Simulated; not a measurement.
# SrO (Fm-3m): gap, valleys and masses

```yaml
crystal:
  lattice:
    - [0.00000, 2.53220, 2.53220]
    - [2.53220, 0.00000, 2.53220]
    - [2.53220, 2.53220, 0.00000]
  atoms:
    - { symbol: Sr, position: [0.50000, 0.50000, 0.50000] }
    - { symbol: O, position: [0.00000, 0.00000, 0.00000] }
```

The conventional cell has a = 5.064 Å, b = 5.064 Å, c = 5.064 Å, α = 90.00°, β = 90.00°, γ = 90.00°. Sr (atom 1) is surrounded by 6 O at 2.53 Å. O (atom 2) is surrounded by 6 Sr at 2.53 Å.

Level of theory, where no other is named: LDA, all-electron LAPW, scalar-relativistic. k mesh 8×8×8, fixed occupations, basis error target 1 meV/atom. The cell was relaxed by PAW under this functional.

Extrema are searched on a 14×14×14 mesh and refined by Newton steps; masses come from band slopes 0.005 Å⁻¹ away, 1/m* = (1/ħ²) d²E/dk², negative for holes (the finite step makes the lightest masses up to about 3 % heavy). k is in units of the reciprocal vectors.

**Question.** Where are the band edges, and is the gap direct?

**Answer.** The valence maximum lies at Gamma (0.000, 0.000, 0.000) and the conduction minimum at X (0.000, -0.500, -0.500), so the Kohn-Sham gap of 3.122 eV is indirect; the least direct gap on the mesh is 3.161 eV. The two differ so little that spin-orbit coupling, strain or another functional can make the gap direct. A further valence extremum at X (0.000, -0.500, -0.500) lies 0.038 eV from the edge (3 equivalent points).

**Question.** What are the electron masses at the edge?

**Answer.** The principal masses are 0.378, 0.378, 1.2 mₑ. One valley has a density-of-states mass (m₁m₂m₃)^(1/3) = 0.556; 3 valleys give N^(2/3) times that, 1.16; the direction-averaged conductivity mass 3/Σ(1/mᵢ) is 0.49 mₑ.

**Question.** Several bands lie at or near the hole edge, or its surface isn't an ellipsoid. What are the masses by direction?

**Answer.** 

```
direction  branch from the edge  its level at the point (eV from the edge)   m*/mₑ
      100                     1                                      0.000   -4.18
      100                     2                                      0.000   -4.18
      100                     3                                      0.000  -0.303
      110                     1                                      0.000   -4.18
      110                     2                                      0.000  -0.867
      110                     3                                      0.000  -0.419
      111                     1                                      0.000   -1.18
      111                     2                                      0.000   -1.18
      111                     3                                      0.000   -0.48
     11-2                     1                                      0.000   -1.84
     11-2                     2                                      0.000   -1.36
     11-2                     3                                      0.000    -0.4
```

**Question.** Along the Cartesian direction 110 the conduction slope is 0.06624 eV·Å one step out. What is it four steps out, and what does that say?

**Answer.** 0.2648 eV·Å, 3.998 times the first; a parabola would give 4, so the band is nearly parabolic here.

**Question.** What electronic dielectric constant and refractive index follow from the same bands (independent particles)?

**Answer.** ε∞ = (4.08, 4.08, 4.08), so n ≈ √ε∞ = 2.02 (mean over directions) well under the gap and the normal reflectivity is ((n − 1)/(n + 1))² = 0.114. Local fields, left out here, lower ε∞ by several per cent.

**Question.** What gap does PAW give in the same cell?

**Answer.** 3.123 eV, 1 meV from the LAPW value.

**Question.** Cells strained by ±0.5 % (all lengths, zz alone, equal engineering shears γ in yz, zx, xy; ions relaxed) give deformation potentials. How do the edge levels move, in eV per unit strain against the centre of the top valence set?

**Answer.** 

```csv
point,k,side,bands,level (eV),d/dlnV,d/dε_zz,d/dγ,split/ε_zz,split/γ
Gamma,0.00 0.00 0.00,valence,3,0.000,0.00,0.00,0.00*,4.24,3.13
Gamma,0.00 0.00 0.00,conduction,1,4.145,-7.52,-7.52,-0.01*,–,–
X,0.00 -0.50 -0.50,valence,2,-0.038,-0.87,-1.59,0.00*,5.39,2.20
X,0.00 -0.50 -0.50,conduction,1,3.122,0.87,-0.38,0.00*,–,–
X,-0.50 -0.50 0.00,valence,2,-0.038,-0.87,0.58,0.00*,0.00,2.20
X,-0.50 -0.50 0.00,conduction,1,3.122,0.87,3.37,0.00*,–,–
L,-0.50 0.00 0.00,valence,2,-1.220,2.05,2.05,-1.58,0.00,7.12
L,-0.50 0.00 0.00,conduction,1,6.688,-4.39,-4.39,1.29,–,–
L,-0.50 -0.50 -0.50,valence,2,-1.220,2.05,2.05,4.73,0.00,0.00
L,-0.50 -0.50 -0.50,conduction,1,6.688,-4.39,-4.39,-3.89,–,–
```

For the triplet at Γ the single level moves against the pair by 3bε_zz and by 3√3 d (γ/2), so b = -1.41 eV and d = -1.20 eV.

Sets with another level within 0.15 eV are left out, since it mixes in under strain; the reference set stays in any case. Entries marked * vanish by symmetry to first order; what they show is the residue of the finite step. These cells use a basis error target of 0.5 meV/atom.

Limits of these numbers: no spin-orbit coupling on heavy atoms; semilocal gaps are low, and what follows the gap (onsets, screening, light masses) shifts with it; without spin-orbit coupling, bands that meet at the valence top are not the light and heavy holes of experiment; the frozen-core PAW files of the compared runs were fitted under PBE, their cores solved anew for this functional.

Timing: 12 timed runs behind this (inputs of 2 atoms) took 1.6 to 48 s of wall time each (median 11 s), on one thread of Arm Neoverse V1. Of these: LDA band structure, 48 s. Launch command: `dft run input.yaml --threads 1 --pin off --max-ram 3072MiB --backend cpu --events-out ev --progress --plain --runs-dir out`. The hosts were shared, so the times are rough. The program was a development build.
